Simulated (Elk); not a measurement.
YN:

```
Y N
1.0
     0.00000    2.43850    2.43850
     2.43850    0.00000    2.43850
     2.43850    2.43850    0.00000
Y N
1 1
Cartesian
  0.0000 0.0000 0.0000
  2.4385 2.4385 2.4385
```

Base run:

```yaml
Program: Elk 11.2.3 (patched build)
Functional: PBEsol
Potentials_or_basis: APW+lo
rgkmax: 8
k_mesh: 9 × 9 × 9
Occupations: fermi-dirac, width 0.05 eV
Spin: no spin polarisation
```

Its results: band gap on the k mesh 0.16 eV, indirect (least direct gap 0.56 eV).

Question: The run is repeated on the same cell with these changes: functional from PBEsol to PBE. What comes out?

Answer: Band gap on the k mesh 0.24 eV, indirect (least direct gap 0.64 eV).

A k mesh can miss the band edges.

Wall times with 2 atoms in the input: PBE band structure, 11 s; PBEsol band structure, 11 s. They ran on 2 threads of Arm Neoverse V2. This isn't a like-for-like benchmark. The hosts were shared with other jobs.
